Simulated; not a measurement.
A relaxation computed with an electronic-structure code, from input to last step.

```yaml
crystal:
  lattice:
    - [0.0, 4.1375, 4.1375]
    - [4.1375, 0.0, 4.1375]
    - [4.1375, 4.1375, 0.0]
  atoms:
    - { symbol: K, position: [0.25, 0.25, 0.25] }
    - { symbol: K, position: [0.75, 0.75, 0.75] }
    - { symbol: Na, position: [0.5, 0.5, 0.5] }
    - { symbol: Cr, position: [0.0, 0.0, 0.0], spin: 2.67 }
    - { symbol: F, position: [0.7707, 0.2293, 0.2293] }
    - { symbol: F, position: [0.2293, 0.7707, 0.2293] }
    - { symbol: F, position: [0.2293, 0.7707, 0.7707] }
    - { symbol: F, position: [0.7707, 0.2293, 0.7707] }
    - { symbol: F, position: [0.2293, 0.2293, 0.7707] }
    - { symbol: F, position: [0.7707, 0.7707, 0.2293] }
basis:
  ecutwfc: 420
kpoints:
  mp_grid: { grid: [6, 6, 6] }
hamiltonian:
  xc: pbe
  hubbard: { sites: [{ species: Cr, l: d, u_eff: 3.7 }] }
scf:
  occupations: { method: gaussian, width: 0.02 }
output:
  forces: true
  stress: true
  eigenvalues: true
  populations: true
magnetization:
  spin_polarized: true
relax:
  adjacent_minimum: "off"
  f_tol: 0.01
  max_steps: 40
```

```bash
dft run input.yaml --threads 2 --pin off --max-ram 5120MiB --backend cpu --events-out ev --progress --plain --runs-dir out
```

These are results of DFT PBE+U, scalar-relativistic, plane waves, PAW, not measurements.

Of 4 frames 3 are shown, positions in Å and forces in eV/Å; the SCF threshold varies from step to step.

```xyz
10
Lattice="0.0000 4.1375 4.1375 4.1375 0.0000 4.1375 4.1375 4.1375 0.0000" Properties=species:S:1:pos:R:3:forces:R:3 pbc="T T T" step=1 free_energy_over_end_meV_per_atom=5.17
K     2.0688    2.0688    2.0688    0.0000    0.0000    0.0000
K     6.2062    6.2062    6.2062    0.0000    0.0000    0.0000
Na    4.1375    4.1375    4.1375    0.0000    0.0000    0.0000
Cr    0.0000    0.0000    0.0000    0.0000    0.0000    0.0000
F     1.8975    4.1375    4.1375    0.6243    0.0000    0.0000
F     4.1375    1.8975    4.1375    0.0000    0.6243    0.0000
F     6.3775    4.1375    4.1375   -0.6243    0.0000    0.0000
F     4.1375    6.3775    4.1375    0.0000   -0.6243    0.0000
F     4.1375    4.1375    1.8975    0.0000    0.0000    0.6243
F     4.1375    4.1375    6.3775    0.0000    0.0000   -0.6243
10
Lattice="0.0000 4.1375 4.1375 4.1375 0.0000 4.1375 4.1375 4.1375 0.0000" Properties=species:S:1:pos:R:3:forces:R:3 pbc="T T T" step=2 free_energy_over_end_meV_per_atom=0.95
K     2.0688    2.0688    2.0688    0.0000    0.0000    0.0000
K     6.2062    6.2062    6.2062    0.0000    0.0000    0.0000
Na    4.1375    4.1375    4.1375    0.0000    0.0000    0.0000
Cr    0.0000    0.0000    0.0000    0.0000    0.0000    0.0000
F     1.9134    4.1375    4.1375    0.2626    0.0000    0.0000
F     4.1375    1.9134    4.1375    0.0000    0.2626    0.0000
F     6.3616    4.1375    4.1375   -0.2626    0.0000    0.0000
F     4.1375    6.3616    4.1375    0.0000   -0.2626    0.0000
F     4.1375    4.1375    1.9134    0.0000    0.0000    0.2626
F     4.1375    4.1375    6.3616    0.0000    0.0000   -0.2626
10
Lattice="0.0000 4.1375 4.1375 4.1375 0.0000 4.1375 4.1375 4.1375 0.0000" Properties=species:S:1:pos:R:3:forces:R:3 pbc="T T T" step=4 free_energy_over_end_meV_per_atom=0.00
K     2.0688    2.0688    2.0688    0.0000    0.0000    0.0000
K     6.2062    6.2062    6.2062    0.0000    0.0000    0.0000
Na    4.1375    4.1375    4.1375    0.0000    0.0000    0.0000
Cr    0.0000    0.0000    0.0000    0.0000    0.0000    0.0000
F     1.9251    4.1375    4.1375    0.0099    0.0000    0.0000
F     4.1375    1.9251    4.1375    0.0000    0.0099    0.0000
F     6.3499    4.1375    4.1375   -0.0099    0.0000    0.0000
F     4.1375    6.3499    4.1375    0.0000   -0.0099    0.0000
F     4.1375    4.1375    1.9251    0.0000    0.0000    0.0099
F     4.1375    4.1375    6.3499    0.0000    0.0000   -0.0099
```

The state reached may not be the lowest one. The cell holds one magnetic atom, so it can only be ferromagnetic; an antiferromagnetic order may lie lower.

The PBE+U relaxation behind this (10 atoms in its input) took 88 s of wall time on 2 threads (processor not recorded). The program was a development build.
